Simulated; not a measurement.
# Ti4AlN3, one structure, two calculations

Cell: a computed structure from the Materials Project (it need not be an observed phase), taken as it stands.

Space group P6_3/mmc (No. 194); a = 2.9846, c = 23.4164 Å, γ = 120.00°.

| site | Wyckoff | site symmetry | x | y | z |
| --- | --- | --- | --- | --- | --- |
| Ti1 | 4f | 3m. | 0.3333 | 0.6667 | 0.4460 |
| Ti3 | 4e | 3m. | 0.0000 | 0.0000 | 0.6548 |
| Al | 2c | -6m2 | 0.6667 | 0.3333 | 0.7500 |
| N11 | 4f | 3m. | 0.6667 | 0.3333 | 0.1055 |
| N13 | 2a | -3m. | 0.0000 | 0.0000 | 0.5000 |

One atom of each set is listed.

First run. All values are calculated (DFT, PBE, plane waves and PAW, scalar-relativistic, 420 eV cutoff, Γ-centred 13×13×2 k-points, Fermi–Dirac smearing 0.05 eV), not measured.

```
site  V_zz (10²¹ V/m²)     η
 Ti1             -0.49  0.00
 Ti3              1.39  0.00
  Al             -4.19  0.00
 N11              0.17  0.00
 N13             -0.30  0.00
```

Second run. The same atoms and settings, except that the functional is r2SCAN and the cutoff is 500 eV.

Problem. Given the first result, estimate the second.

Solution. 

| site | V_zz | η | change of V_zz |
| --- | --- | --- | --- |
| Ti1 | -0.50 | 0.00 | -0.01 |
| Ti3 | 1.31 | 0.00 | -0.08 |
| Al | -4.08 | 0.00 | +0.11 |
| N11 | 0.19 | 0.00 | +0.02 |
| N13 | -0.29 | 0.00 | +0.01 |

The largest change of V_zz is on Al, from -4.19 to -4.08. In per cent, |V_zz| changes by -3 on Al (all sites that start above 2).

The run finds no gap above 0.1 eV (a metal, or nearly one), so the gradients can move by 10 % or more with the k-mesh.
For the second run: With these PAW files V_zz is typically within 2 to 3 % of all-electron values, but misses above 10 % occur on Al.

Run times: of two timed runs behind this (inputs of 16 atoms), the shorter took 36 s of wall time and the longer 72 s, on one thread of Intel Xeon Platinum 8488C (Sapphire Rapids). Launch command: `dft run input.yaml --threads 1 --pin off --max-ram 2560MiB --backend cpu --events-out ev --progress --plain --runs-dir out`. The hosts were shared, and the program was a development build.
